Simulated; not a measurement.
Crystal: TiSi.

```
CELL_PARAMETERS angstrom
3.79895 0.00000 0.00000
0.00000 1.80670 2.13948
0.00000 -1.80670 2.13948
ATOMIC_POSITIONS crystal
Ti 0.00000 0.04484 0.04484
Si 0.50000 0.55666 0.55666
```

The cell comes from a database or a generator and needn't be the stable form of this composition.

Base run:

| Quantity | Value |
| --- | --- |
| Program | unnamed code |
| Functional | PBEsol |
| Potentials or basis | all-electron LAPW, scalar-relativistic |
| Cutoff | 237 eV (chosen from the basis error) |
| Basis error allowed | 0.001 eV/atom |
| k mesh | 7 × 10 × 10 |
| Occupations | fermi-dirac, width 0.05 eV |
| Spin | no spin polarisation |

Its results: pressure -4.5 GPa; largest force 0.042 eV/Å.

**Question.** The run is repeated on the same cell with these changes: functional from PBEsol to LDA. What comes out?

**Answer.** Pressure -8.0 GPa; largest force 0.033 eV/Å.

LDA binds more tightly than PBEsol, so the same cell stands under less pressure.

Wall times with 2 atoms in the input: PBEsol band structure, 20 s; LDA band structure, 24 s. They ran on one thread of Intel Xeon Platinum 8488C (Sapphire Rapids). Each time covers all that its run computed. The hosts were shared with other jobs. The program was a development build.
